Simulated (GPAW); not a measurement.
A run of GPAW 26.7.0 is set up as follows.

run.py

```python
from ase import Atoms
from ase.filters import FrechetCellFilter
from ase.io import write
from ase.optimize import BFGS
from ase.units import GPa
from gpaw import GPAW, PW, setup_paths

setup_paths.insert(0, '.')

atoms = Atoms(['Si', 'C'],
              cell=[[0.0, 2.179, 2.179],
                    [2.179, 0.0, 2.179],
                    [2.179, 2.179, 0.0]],
              scaled_positions=[[0.0, 0.0, 0.0],
                                [0.75, 0.75, 0.75]],
              pbc=True)

calc = GPAW(mode=PW(800),
            xc='PBEsol',
            kpts={'size': (10, 10, 10), 'gamma': True},
            occupations={'name': 'fermi-dirac', 'width': 0.05},
            nbands=11,
            convergence={'density': 1e-05, 'forces': 0.0001},
            maxiter=150,
            txt='gpaw.txt')
atoms.calc = calc
opt = BFGS(FrechetCellFilter(atoms, scalar_pressure=30 * GPa), trajectory='relax.traj', logfile='-')
done = opt.run(fmax=0.02, steps=60)
calc.write('gs.gpw')
write('result.traj', atoms)
print('Converged:', done)
print('Cell:', atoms.cell.cellpar().round(4))
print('Volume:', round(atoms.get_volume(), 4))
print(atoms.get_scaled_positions().round(5))
```

Potentials or basis: PAW data sets generated in the run's folder for this functional, pw.

The run is started by

```console
$ gpaw-setup -f PBEsol C Si
$ OMP_NUM_THREADS=1 python run.py
```

Task: Predict the relaxed volume.

Result: 9.32 Å³/atom.

Task: Estimate the relaxed cell.

Result: a = 2.976 Å, b = 2.976 Å, c = 2.976 Å, α = 60.00°, β = 60.00°, γ = 60.00°.

Task: Estimate the space group after relaxing (to 0.05 Å).

Result: F-43m (No. 216).

The path:
| step | energy change (eV) | largest force (eV/Å) | pressure (GPa) | volume (Å³) |
| --- | --- | --- | --- | --- |
| 1 | 0.0000 | 0.0000 | 0.99 | 20.69 |
| 2 | 0.0304 | 0.0000 | 10.80 | 19.88 |
| 3 | 0.2067 | 0.0000 | 31.79 | 18.53 |
| 4 | 0.1865 | 0.0000 | 29.91 | 18.64 |

Caveat: the real-space grid changes only in steps as the cell moves.

The PBEsol cell relaxation behind this (2 atoms in its input) took 21 s of wall time on one thread of Intel Xeon 6975P-C (Granite Rapids). The host was shared with other jobs, which can slow a run.
